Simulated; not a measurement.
A run of the program is set up as follows.

The input input.yaml:

```yaml
crystal:
  lattice:
    - [5.0975180767, 0.0, 0.0]
    - [0.0, 5.0975180767, 0.0]
    - [0.0, 0.0, 5.0975180767]
  atoms:
    - { symbol: La, position: [0.5, 0.0, 0.5] }
    - { symbol: La, position: [0.0, 0.5, 0.5] }
    - { symbol: La, position: [0.5, 0.5, 0.0] }
    - { symbol: Al, position: [0.0, 0.0, 0.0] }
    - { symbol: "N", position: [0.5, 0.5, 0.5] }
hamiltonian:
  xc: pbesol
  pseudopotentials: { kind: paw_fr }
magnetization:
  noncollinear: true
  spin_orbit: true
kpoints:
  mp_grid: { grid: [5, 5, 5] }
  band_path:
    path:
      - [[0.0, 0.0, 0.0], [0.0, 0.5, 0.0], [0.5, 0.5, 0.0], [0.0, 0.0, 0.0], [0.5, 0.5, 0.5], [0.0, 0.5, 0.0]]
      - [[0.5, 0.5, 0.0], [0.5, 0.5, 0.5]]
    npoints: 14
scf:
  occupations: { method: fermi_dirac, width: 0.05 }
  n_extra_bands: 12
output:
  forces: true
  stress: true
  eigenvalues: true
  fatbands: false
```

Potentials or basis: built-in PAW.

The run is started by

```console
$ dft run input.yaml --threads 2 --pin off --max-ram 5632MiB --backend cpu --events-out ev --progress --plain --runs-dir out
```

(1) What does it give for the pressure?

(2) Predict the band gap on the k mesh.

## Answers

(1) -2.7 GPa.

(2) none (metal or under the smearing width).

Caveat: the PAW data sets come from PBE, with cores solved anew for the run's functional, which leaves a small shift of forces and pressure.

Timing: the PBEsol band structure with spin-orbit coupling behind this (5 atoms in its input) took 54 s of wall time on 2 threads of Intel Xeon Platinum 8259CL (Skylake/Cascade Lake), with a peak memory of 1 GiB. The host was shared with other jobs. The program was a development build.
